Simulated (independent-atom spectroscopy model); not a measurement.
## SnBr₂: electron backscattering and penetration

Material: SnBr₂, density 4.653 g/cm³ (from a DFT-relaxed cell). Monte Carlo simulation with 6000 electron tracks, free-atom Dirac elastic cross sections and the Joy-Luo stopping power; no straggling, secondaries or channelling.

Beam tilt 0° from the normal.

| beam (keV) | backscatter coefficient | mean exit energy / beam energy | depth holding 99 % of tracks (nm) | median deposition depth (nm) | radius holding 90 % of exits (nm) |
| --- | --- | --- | --- | --- | --- |
| 5 | 0.35 | 0.71 | 230 | 68 | 120 |
| 7 | 0.35 | 0.73 | 380 | 120 | 200 |
| 15 | 0.37 | 0.72 | 1300 | 390 | 690 |

Run: 0.90 s of CPU time on 1 thread of Intel(R) Xeon(R) Processor @ 2.60GHz (shared host), peak memory 0.87 GiB.
